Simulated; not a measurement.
# Tl: what changed settings do

All trials start from this input:

```yaml
crystal:
  lattice:
    - [1.7810518452, 1.0282907623, 8.2404167867]
    - [-1.7810518452, 1.0282907623, 8.2404167867]
    - [0.0, -2.0565815246, 8.2404167867]
  atoms:
    - { symbol: Tl, position: [0.0, 0.0, 0.0] }
    - { symbol: Tl, position: [0.22094066, 0.22094066, 0.22094066] }
    - { symbol: Tl, position: [0.77905934, 0.77905934, 0.77905934] }
basis:
  ecutwfc: 420
kpoints:
  mp_grid: { grid: [6, 6, 6] }
hamiltonian:
  xc: pbe
scf:
  occupations: { method: gaussian, width: 0.1 }
output:
  forces: true
  stress: true
  eigenvalues: true
```

Command:

```bash
dft run input.yaml --threads 1 --pin off --max-ram 1331MiB --backend cpu --events-out ev --progress --plain --runs-dir out
```

The run converges in 6 SCF iterations on 32 irreducible k-points: pressure 1.02 GPa, largest force 0.032 eV/Å, no gap.

These settings were drawn at random to show what each does; none of the numbers is a converged property of the crystal. Each trial's input is given as a difference from the reference's; energies are extrapolated to zero smearing where there is one, and pressure is positive in compression.

Question: Trial 1:

```diff
 kpoints:
-  mp_grid: { grid: [6, 6, 6] }
+  mp_grid: { kspacing: 0.73 }
 hamiltonian:
-  xc: pbe
+  xc: pw92
```

What happens?

Answer: The run converges in 7 SCF iterations on 6 irreducible k-points: pressure -2.37 GPa, largest force 0.049 eV/Å, no gap.

Question: Trial 2:

```diff
 basis:
-  ecutwfc: 420
+  ecutwfc: "17 Ry"
 scf:
-  occupations: { method: gaussian, width: 0.1 }
+  occupations: { method: methfessel_paxton, width: 0.069 }
+  mixing: { ndim: 2, preconditioner: ldos }
+  initial_density: { chi_scale: 0, normalization: atom }
+  max_iter: 72
```

How does this run end?

Answer: The run converges in 8 SCF iterations on 32 irreducible k-points: energy 1.48 eV per atom above the reference, pressure 0.18 GPa (unreliable at so low a cutoff), largest force 0.033 eV/Å (unreliable too), no gap. It warns that the cutoff lies under the recommended one, 420 eV for these potentials.

Question: Trial 3:

```diff
 basis:
-  ecutwfc: 420
+  ecutwfc: 34.0
 kpoints:
-  mp_grid: { grid: [6, 6, 6] }
+  mp_grid: { grid: [9, 9, 9] }
+  band_path: { path: [[0, 0, 0], [0.5, 0, 0], [0.5, 0.5, 0.5]], npoints: 8 }
 scf:
+  max_iter: 70
 output:
+  band_gap: true
```

How does this run end?

Answer: The program refuses the input:

```text
Error: YAML parse error: error: line 24 column 3: unknown field `band_gap`, expected one of write_density, write_potential, write_potential_components, volumetric_format, write_bands, fatbands, populations, hubbard, elf, band_densities, bader, dos, optics, efg, charged_corrections, wannier …
```

Next try, without the unknown key:

```diff
 output:
-  band_gap: true
```

The run converges in 11 SCF iterations on 85 irreducible k-points: energy 388 eV per atom above the reference, pressure -592 GPa (unreliable at so low a cutoff), largest force 7.591 eV/Å (unreliable too), no gap. It warns that the cutoff lies under the recommended one, 420 eV for these potentials.

Question: Trial 4:

```diff
 basis:
-  ecutwfc: 420
+  ecutwfc: "48 Ry"
+  xc_grid: 3
 kpoints:
-  mp_grid: { grid: [6, 6, 6] }
+  mp_grid: { kspacing: 1.2 }
 hamiltonian:
-  xc: pbe
+  xc: revpbe
 scf:
+  mixing: { algorithm: anderson }
+  initial_density: { chi_scale: 0, normalization: atom }
+  max_iter: 62
```

What happens?

Answer: The run converges in 10 SCF iterations on 4 irreducible k-points: pressure 2.17 GPa, largest force 0.066 eV/Å, no gap. Forces of revPBE on these PAW sets can be off by 10 %.

Question: Trial 5 (origin moved):

```diff
 crystal:
   atoms:
-    - { symbol: Tl, position: [0.0, 0.0, 0.0] }
-    - { symbol: Tl, position: [0.22094066, 0.22094066, 0.22094066] }
-    - { symbol: Tl, position: [0.77905934, 0.77905934, 0.77905934] }
+    - { symbol: Tl, position: [0.49, 0.089, 0.138] }
+    - { symbol: Tl, position: [0.71094066, 0.30994066, 0.35894066] }
+    - { symbol: Tl, position: [1.26905934, 0.86805934, 0.91705934] }
-basis:
-  ecutwfc: 420
+basis: {}
 kpoints:
-  mp_grid: { grid: [6, 6, 6] }
+  mp_grid: { grid: [3, 3, 3] }
+accuracy: high
+magnetization:
+  spin_polarized: true
+  initial_magnetization: 6.0
+  spin_locking: { lock_magnetization: hard }
```

What does the program give?

Answer: The run converges in 7 SCF iterations on 6 irreducible k-points: energy 3.83 eV per atom above the reference, pressure 10.45 GPa, largest force 0.064 eV/Å, no gap, cell moment 6.00 μB. It warns that the SCF threshold is loose for the stress.

Question: Trial 6:

```diff
 scf:
-  occupations: { method: gaussian, width: 0.1 }
+  occupations: { method: gaussian, width: 0.007 }
```

What does the program give?

Answer: The run converges in 6 SCF iterations on 32 irreducible k-points: energy 0.03 meV per atom below the reference, pressure 1.02 GPa, largest force 0.037 eV/Å, no gap.

Question: Trial 7:

```diff
 crystal:
   lattice:
-    - [1.781051845229, 1.028290762283, 8.2404167867]
-    - [-1.781051845229, 1.028290762283, 8.2404167867]
-    - [0.0, -2.0565815246, 8.2404167867]
+    - [1.781051845229, 1.028290762283, 8.2404167867]
+    - [-1.781051845229, 1.028290762283, 8.2404167867]
+    - [0.0, 2.056581524567, 16.4808335734]
 basis:
-  ecutwfc: 420
+  ecutwfc: 270
 scf:
-  occupations: { method: gaussian, width: 0.1 }
+  occupations: { method: tetrahedron_uncorrected }
+  max_iter: 80
+  convergence: { dr2_threshold: "1e-4 eV" }
```

What does the program give?

Answer: The program refuses the input:

```text
Error: invalid value for `crystal.lattice`: the lattice is degenerate (Ω = 0.00000000002935962584160734 Å³): its volume is under 1e-10 Å³
```

Next try, with these keys changed back:

```diff
 crystal:
   lattice:
-    - [1.7810518452, 1.0282907623, 8.2404167867]
-    - [-1.7810518452, 1.0282907623, 8.2404167867]
-    - [0.0, 2.056581524567, 16.4808335734]
+    - [1.7810518452, 1.0282907623, 8.2404167867]
+    - [-1.7810518452, 1.0282907623, 8.2404167867]
+    - [0.0, -2.0565815246, 8.2404167867]
```

The run converges in 6 SCF iterations on 32 irreducible k-points: energy 365 meV per atom above the reference, pressure 1.98 GPa, largest force 0.009 eV/Å, no gap. It warns that the printed bands weren't solved further after the SCF; that the cutoff lies under the recommended one, 420 eV for these potentials; that the SCF threshold is loose for the forces; that the SCF threshold is loose for the stress.

Question: Trial 8:

```diff
 kpoints:
-  mp_grid: { grid: [6, 6, 6] }
+  mp_grid: { grid: [3, 3, 3], shift: [0.5, 0.5, 0.5] }
 scf:
+  max_iter: 40
+magnetization:
+  spin_polarized: true
```

What does the program give?

Answer: The run converges in 11 SCF iterations on 6 irreducible k-points: energy 233 meV per atom above the reference, pressure 1.69 GPa, largest force 0.010 eV/Å, no gap, cell moment 0.00 μB. It warns that no starting moments were given.

Run times: 9 of the runs behind this (inputs of 3 atoms) needed 3 to 7.3 s of wall time each (median 5.8 s), on one thread (processor not recorded). Among them: PBE single point (7 runs), 3.8 to 7.3 s each; revPBE single point, 6.1 s. This isn't a like-for-like benchmark. The program was a development build.
